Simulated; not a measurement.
## Nb$_{2}$C: course of a relaxation

The calculation used DFT PBE, scalar-relativistic, plane waves, PAW. Settings: 420 eV cutoff, 10×10×10 k-mesh, Gaussian smearing of 0.10 eV, no spin polarisation.

What was changed in Ta2Si: Si → C, Ta → Nb on all its sites, cell and atoms relaxed.

Command:

```bash
dft run input.yaml --threads 1 --pin off --max-ram 2560MiB --backend cpu --events-out ev --progress --plain --runs-dir out
```

Input:

```yaml
crystal:
  lattice:
    - [-2.7600398964, 2.7600398964, 2.5726505597]
    - [2.7600398964, -2.7600398964, 2.5726505597]
    - [2.7600398964, 2.7600398964, -2.5726505597]
  atoms:
    - { symbol: Nb, position: [0.6765054911, 0.8234945089, 0.5] }
    - { symbol: Nb, position: [0.8234945089, 0.3234945089, 0.1469890178] }
    - { symbol: Nb, position: [0.3234945089, 0.1765054911, 0.5] }
    - { symbol: Nb, position: [0.1765054911, 0.6765054911, 0.8530109822] }
    - { symbol: C, position: [0.25, 0.25, 0.0] }
    - { symbol: C, position: [0.75, 0.75, 0.0] }
basis:
  ecutwfc: 420
kpoints:
  mp_grid: { grid: [10, 10, 10] }
hamiltonian:
  xc: pbe
scf:
  occupations: { method: gaussian, width: 0.1 }
output:
  forces: true
  stress: true
  eigenvalues: true
relax:
  adjacent_minimum: "off"
  f_tol: 0.01
  max_steps: 60
  cell: { stress_tol: 0.1 }
```

F is the free energy. Steps run on the plane waves of an earlier cell, but the last one, and at times one on the way, on a freshly chosen basis, so a repeated geometry can differ a little in energy.

Steps:

```tsv
step	F − F(1) (eV)	largest force component (eV/Å)	V (Å³/atom)	P (GPa)
1	0.0000	0.060	13.065	0.14
2	-0.0002	0.041	13.116	-0.59
3	-0.0014	0.002	13.075	0.11
4	-0.0014	0.000	13.080	0.01
5	-0.0014	0.000	13.080	0.01
```

Relaxed structure:

```xyz
6
Lattice="-2.7590 2.7590 2.5774 2.7590 -2.7590 2.5774 2.7590 2.7590 -2.5774" Properties=species:S:1:pos:R:3 pbc="T T T"
Nb    1.7792    0.9799    2.5774
Nb   -0.9799    1.7792    2.5774
Nb    0.9799    1.7792    0.0000
Nb    3.7389    0.9799    0.0000
C     0.0000    0.0000    1.2887
C     0.0000    0.0000    3.8662
```

Symmetry: I4/mcm, No. 140, tetragonal system. Conventional cell: a = 5.518 Å, b = 5.518 Å, c = 5.155 Å, α = 90.00°, β = 90.00°, γ = 90.00°. Nb (site symmetry m2m) has 4 C at 2.41 Å as nearest neighbours. C (site symmetry 422) is surrounded by 8 Nb at 2.41 Å and 2 C at 2.58 Å.

The run converged. It took 88 s on 1 thread of AMD EPYC (Zen 3), on a shared host, peak memory 0.52 GiB.